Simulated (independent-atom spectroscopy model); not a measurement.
## Microprobe k-ratios of YbMg₂Sb₂

Material: YbMg₂Sb₂, density 5.471 g/cm³ (from a cell in the Crystallography Open Database). k-ratios are calculated against notional pure-element standards by Monte Carlo with 8000 tracks; absorption is included, secondary fluorescence is not, and H to Be give no line.

Beam 20 keV at normal incidence, take-off angle 40°.

```
 line  mass share (%)  k-ratio  k / mass fraction  escaping fraction  mean depth (nm)
Yb Lα            37.2    0.337               0.91               0.92              400
Mg Kα            10.5   0.0522               0.50               0.31              540
Sb Lα            52.3    0.474               0.91               0.78              490
```

Run: 0.78 s of CPU time on 1 thread of Intel(R) Xeon(R) Processor @ 2.60GHz (shared host), peak memory 0.87 GiB. The time includes the standards where they had not yet been cached.
